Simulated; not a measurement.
Runs of the program on HfS2. It takes space group P-3m1 (No. 164, trigonal). The conventional cell has a = 3.640 Å, b = 3.640 Å, c = 6.056 Å, α = 90.00°, β = 90.00°, γ = 120.00°. Around Hf (site symmetry -3m) lie 6 S at 2.54 Å. Around S (site symmetry 3m) lie 3 Hf at 2.54 Å. The cell is a database's computed one.

```tsv
task	level	cell	k mesh	cutoff (eV)	points for each segment of the path	mesh quality	gap on the mesh (eV)	pressure (GPa)	relaxed volume (Å³/atom)	largest force (eV/Å)
relaxation of cell and atoms	BLYP	relaxed	8 × 8 × 5	420	-	not flagged	1.49	0.0	35.18	-
band structure	r2SCAN	as given	8 × 8 × 5	500	14	not flagged	(d)	0.7	-	(c)
relaxation of cell and atoms	BLYP+D4	relaxed	8 × 8 × 5	420	-	not flagged	0.98	0.0	(a)	-
relaxation of cell and atoms	BLYP+D3(BJ)	relaxed	8 × 8 × 5	420	-	not flagged	0.75	0.0	21.24	-
band structure	r2SCANh	as given	4 × 4 × 3	500	4	coarse	2.16	0.9	-	(b)
```

Alike in all rows: potentials or basis built-in PAW; no spin polarisation; smearing fermi-dirac 0.05 eV.

**Question.** Fill in the values left out.

**Answer.** (a) 22.31; (b) 0.03; (c) 0.07; (d) 1.52.

Caveats: some runs use coarse meshes; spin-orbit coupling is left out, which moves the levels of the heavy elements; the PAW data sets come from PBE, with cores solved anew for the run's functional, which leaves a small shift of forces and pressure; odd divisions of the mesh miss points on the zone boundary, where band edges often lie, so the gap on the mesh can be too wide (some runs); the plane-wave basis is chosen anew once the cell has moved, so the energies of steps on either side of that aren't comparable (some runs); the volume moved by over 15 % (some runs); this functional lacks dispersion, which binds the layers, so the pressure and a relaxed spacing across them are unreliable, and here the layers came unbound (some runs); the k mesh misses the band edges, so the gap on the mesh is wider than the one along the path (some runs).

A k mesh can miss the band edges, and the runs leave out spin-orbit coupling on Hf.

Runs at the PBE level aren't shown here.

Wall times with 3 atoms in the input: r2SCAN band structure, 30 s; BLYP+D3(BJ) cell relaxation, 50 s; BLYP+D4 cell relaxation, 53 s; BLYP cell relaxation, 2.8 min; r2SCANh band structure, 7.8 min. They ran on 2 threads of Intel Xeon at 2.5 GHz (Skylake/Cascade Lake). Launch command: `dft run input.yaml --threads 2 --pin off --max-ram 5632MiB --backend cpu --events-out ev --progress --plain --runs-dir out`. Each time covers all that its run computed. The hosts were shared with other jobs. The program was a development build.
